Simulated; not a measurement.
A run of the program:

input.yaml

```yaml
crystal:
  lattice:
    - [4.520648, 0.0, 0.0]
    - [0.0, 4.520648, 0.0]
    - [0.0, 0.0, 4.317712]
  atoms:
    - { symbol: Cu, position: [0.0, 0.0, 0.0] }
    - { symbol: Cl, position: [0.0, 0.5, 0.0] }
    - { symbol: Cl, position: [0.5, 0.0, 0.0] }
kpoints:
  mp_grid: { grid: [6, 6, 6] }
  band_path:
    path:
      - [0.0, 0.0, 0.0]
      - [0.0, 0.5, 0.0]
      - [0.5, 0.5, 0.0]
      - [0.0, 0.0, 0.0]
      - [0.0, 0.0, 0.5]
      - [0.0, 0.5, 0.5]
      - [0.5, 0.5, 0.5]
      - [0.0, 0.0, 0.5]
    npoints: 8
scf:
  occupations: { method: fermi_dirac, width: 0.05 }
hamiltonian:
  xc: lda
  pseudopotentials: { kind: all_electron, lapw: { basis_error: 0.002 } }
output:
  forces: true
  stress: true
  eigenvalues: true
```

Potentials or basis: all-electron LAPW, scalar-relativistic.

Command:

```console
$ dft run input.yaml --threads 2 --pin off --max-ram 8192MiB --backend cpu --events-out ev --progress --plain --runs-dir out
```

Hardware: 2 threads of Intel(R) Xeon(R) Platinum 8488C (Sapphire Rapids), on a shared host.

Task: How long does it take, and how much memory?

Result: Run time: 14 s on 2 threads of Intel(R) Xeon(R) Platinum 8488C (Sapphire Rapids), with other jobs on the host, peak memory 0.47 GiB. Counts: scf iterations 9, plane waves 971, k points 40, bands 30.
